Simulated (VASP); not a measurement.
# Zn3N2 (Ia-3) in VASP: a series of runs, part 2 of 4

VASP 6.6.1. Earlier steps stand in the parts before.

## Step 3: Relaxation of cell and atoms, PBEsol

This run uses another cell than the first one, of 11.41 Å³/atom, 0.990 times its volume.

INCAR reads:

```
SYSTEM = Zn3N2
ALGO = Normal ; EDIFF = 1E-7
EDIFFG = -0.005 ; ENCUT = 600
GGA = PS ; IBRION = 2
ISIF = 3 ; ISMEAR = 0
KPAR = 8 ; LASPH = .TRUE.
LCHARG = .FALSE. ; LREAL = Auto
LWAVE = .FALSE. ; NELM = 80
NSW = 90 ; PREC = Accurate
SIGMA = 0.03
```

KPOINTS reads:

```
k-points
0
G
  4 4 4
  0 0 0
```

POSCAR reads:

```
Zn3N2                                   
1.0
   -4.8501324203      4.8501324203      4.8501324203
    4.8501324203     -4.8501324203      4.8501324203
    4.8501324203      4.8501324203     -4.8501324203
  Zn              N             
    24    16
Direct
     0.2773197367803198    0.0262340501367003    0.0488714801954735
     0.7489143133563808    0.2226802632196803    0.2715517434151538
     0.0226374300587732    0.4737659498632997    0.7510856866436192
     0.4773625699412268    0.2284482565848462    0.4511285198045264
     0.4511285198045264    0.4773625699412268    0.2284482565848462
     0.0262340501367003    0.0488714801954735    0.2773197367803198
     0.2715517434151538    0.7489143133563808    0.2226802632196803
     0.4737659498632997    0.7510856866436192    0.0226374300587732
     0.7510856866436192    0.0226374300587732    0.4737659498632997
     0.2226802632196803    0.2715517434151538    0.7489143133563808
     0.0488714801954735    0.2773197367803198    0.0262340501367003
     0.2284482565848462    0.4511285198045264    0.4773625699412268
     0.5262340501367003    0.2489143133563805    0.9773625699412269
     0.7284482565848464    0.2510856866436195    0.7773197367803198
     0.9737659498632997    0.9511285198045265    0.7226802632196802
     0.5488714801954735    0.5226374300587731    0.7715517434151536
     0.5226374300587731    0.7715517434151536    0.5488714801954735
     0.9773625699412269    0.5262340501367003    0.2489143133563805
     0.2510856866436195    0.7773197367803198    0.7284482565848464
     0.7226802632196802    0.9737659498632996    0.9511285198045265
     0.2489143133563805    0.9773625699412269    0.5262340501367004
     0.7773197367803198    0.7284482565848464    0.2510856866436195
     0.9511285198045265    0.7226802632196802    0.9737659498632997
     0.7715517434151536    0.5488714801954735    0.5226374300587731
     0.7299985998777329    0.4799985998777329    0.2500000000000000
     0.7500000000000000    0.7700014001222671    0.0200014001222671
     0.0200014001222671    0.7500000000000000    0.7700014001222671
     0.2500000000000000    0.7299985998777329    0.4799985998777329
     0.4799985998777329    0.2500000000000000    0.7299985998777329
     0.7700014001222671    0.0200014001222671    0.7500000000000000
     0.2700014001222671    0.5200014001222671    0.7500000000000000
     0.2500000000000000    0.2299985998777329    0.9799985998777329
     0.9799985998777329    0.2500000000000000    0.2299985998777329
     0.7500000000000000    0.2700014001222671    0.5200014001222671
     0.5200014001222671    0.7500000000000000    0.2700014001222671
     0.2299985998777329    0.9799985998777329    0.2500000000000000
     0.5000000000000000    1.0000000000000000    1.0000000000000000
     1.0000000000000000    1.0000000000000000    0.5000000000000000
     1.0000000000000000    0.5000000000000000    0.0000000000000000
     0.5000000000000000    0.5000000000000000    0.5000000000000000
```

Potentials or basis: VASP PAW PBE potentials, release 64 (Zn, N).

The run is started by

```console
$ cat potpaw_PBE.64/Zn/POTCAR potpaw_PBE.64/N/POTCAR > POTCAR
$ mpirun -np 8 vasp_std > vasp.out
```

It took 12 min on 8 MPI ranks of Intel Xeon 6975P-C (Granite Rapids), shared host; peak memory 1.2 GiB.

The run converged. Its results:

| Item | Value |
| --- | --- |
| Free energy | -173.9383 eV |
| Relaxed volume | 11.41 Å³/atom |
| Relaxed cell | a = 8.402 Å, b = 8.402 Å, c = 8.402 Å, α = 109.47°, β = 109.47°, γ = 109.47° |
| Space group after relaxing (to 0.05 Å) | Ia-3 (No. 206) |
| Energy gained by relaxing | 0.0 meV/atom |
| Ionic steps | 4 |
| Pressure after relaxing | 0.0 GPa |
| Largest force after relaxing | 0.003 eV/Å |
| Band gap on the k mesh | none (metal or under the smearing width) |

Forces on the atoms (eV/Å):
```
Zn   0.000 -0.002 -0.001
Zn   0.001  0.000  0.002
Zn   0.000 -0.002  0.001
Zn   0.000  0.002 -0.001
Zn  -0.001  0.000  0.002
Zn  -0.002 -0.001  0.000
Zn   0.002  0.001  0.000
Zn  -0.002  0.001  0.000
Zn   0.001  0.000 -0.002
Zn   0.000  0.002  0.001
Zn  -0.001  0.000 -0.002
Zn   0.002 -0.001  0.000
Zn   0.002 -0.001  0.000
Zn  -0.002 -0.001  0.000
Zn   0.002  0.001  0.000
Zn   0.001  0.000 -0.002
Zn   0.000 -0.002  0.001
Zn   0.000  0.002 -0.001
Zn  -0.001  0.000 -0.002
Zn   0.000  0.002  0.001
Zn  -0.001  0.000  0.002
Zn   0.000 -0.002 -0.001
Zn   0.001  0.000  0.002
Zn  -0.002  0.001  0.000
N    0.000  0.000  0.003
N   -0.003  0.000  0.000
N    0.000 -0.003  0.000
N    0.003  0.000  0.000
N    0.000  0.003  0.000
N    0.000  0.000 -0.003
N    0.000  0.000 -0.003
N    0.003  0.000  0.000
N    0.000  0.003  0.000
N   -0.003  0.000  0.000
N    0.000 -0.003  0.000
N    0.000  0.000  0.003
N    0.000  0.000  0.000
N    0.000  0.000  0.000
N    0.000  0.000  0.000
N    0.000  0.000  0.000
```

The path:
| step | energy change (eV) | largest force (eV/Å) | pressure (GPa) | volume (Å³) |
| --- | --- | --- | --- | --- |
| 1 | 0.0000 | 0.0076 | 0.05 | 456.37 |
| 2 | -0.0001 | 0.0060 | -0.03 | 456.63 |
| 3 | -0.0001 | 0.0059 | -0.03 | 456.63 |
| 4 | -0.0002 | 0.0030 | -0.02 | 456.58 |

Final structure:
```
Zn N
1.0
    -4.85088    4.85088    4.85088
     4.85088   -4.85088    4.85088
     4.85088    4.85088   -4.85088
Zn N
24 16
Direct
  0.27730 0.02619 0.04877
  0.74889 0.22270 0.27147
  0.02258 0.47381 0.75111
  0.47742 0.22853 0.45123
  0.45123 0.47742 0.22853
  0.02619 0.04877 0.27730
  0.27147 0.74889 0.22270
  0.47381 0.75111 0.02258
  0.75111 0.02258 0.47381
  0.22270 0.27147 0.74889
  0.04877 0.27730 0.02619
  0.22853 0.45123 0.47742
  0.52619 0.24889 0.97742
  0.72853 0.25111 0.77730
  0.97381 0.95123 0.72270
  0.54877 0.52258 0.77147
  0.52258 0.77147 0.54877
  0.97742 0.52619 0.24889
  0.25111 0.77730 0.72853
  0.72270 0.97381 0.95123
  0.24889 0.97742 0.52619
  0.77730 0.72853 0.25111
  0.95123 0.72270 0.97381
  0.77147 0.54877 0.52258
  0.73007 0.48007 0.25000
  0.75000 0.76993 0.01993
  0.01993 0.75000 0.76993
  0.25000 0.73007 0.48007
  0.48007 0.25000 0.73007
  0.76993 0.01993 0.75000
  0.26993 0.51993 0.75000
  0.25000 0.23007 0.98007
  0.98007 0.25000 0.23007
  0.75000 0.26993 0.51993
  0.51993 0.75000 0.26993
  0.23007 0.98007 0.25000
  0.50000 0.00000 0.00000
  0.00000 0.00000 0.50000
  0.00000 0.50000 0.00000
  0.50000 0.50000 0.50000
```

Levels at points of the mesh, in eV from the Fermi level:
```tsv
k point	band 180	band 181	band 182	band 183	band 184	band 185	band 186	band 187	band 188	band 189
(0.00, 0.00, 0.00)	-0.76	-0.76	-0.19	-0.01	-0.01	-0.01	2.07	2.07	2.69	4.16
(0.50, 0.00, 0.00)	-0.93	-0.76	-0.76	-0.19	-0.19	2.05	2.05	3.12	3.12	3.22
(0.50, 0.50, 0.50)	-0.74	-0.74	-0.74	-0.63	-0.63	2.53	2.53	2.53	2.84	2.84
```

Caveat: the PAW data sets were made with another functional, which shifts forces and pressure a little.

(Continued in part 3 of 4.)
